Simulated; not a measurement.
## Ni$_{3}$Sn: a fit and a missing row

Ni$_{3}$Sn, P6_3/mmc, a = 5.245 Å, c = 4.208 Å. The structure is a COD entry; whether it is the stable form wasn't checked. The program: r2SCAN, PAW, 500 eV, Γ-centred 12×12×8 mesh on 8 atoms, Gaussian smearing 0.10 eV; no spin polarisation. Shape and atoms are relaxed at each volume; pressure is positive in compression.

| V (Å³/atom) | P (GPa) |
| --- | --- |
| 11.781 | 13.36 |
| 12.157 | 6.08 |
| 12.533 | -0.01 |
| 12.909 | ? |
| 13.285 | -9.38 |

Task: Take V0 = 12.533 Å³/atom, count pressures from its P0 = -0.01 GPa, fit the third-order Birch–Murnaghan form to the other rows, and predict the missing pressure.

Result: With the Eulerian strain f = ½[(V0/V)^(2/3) − 1] and y = (P − P0)/[3f(1 + 2f)^(5/2)], the form is the line y = B0 + 1.5 B0 (B0′ − 4) f. Rows (f, y): 0.02106, 190.9; 0.01026, 188.1; -0.01905, 180.7. Means f = 0.004090, y = 186.57; Σ(Δf)² = 0.0008615, ΣΔfΔy = 0.2188; the slope is their ratio. y = 185.5 + 253.9 f GPa, so B0 = 185.5 GPa and B0′ = 4 + 2 × (253.9)/(3 × 185.5) = 4.91. At V = 12.909, f = -0.00976, y = 183.02 and P = -5.11 GPa. The run gave -5.12 GPa, so the fit is 0.01 GPa too high, a small miss on the scale of the series.

Cost: 5 runs of about 33 core-minutes in all, on Arm Neoverse V2 (shared hosts).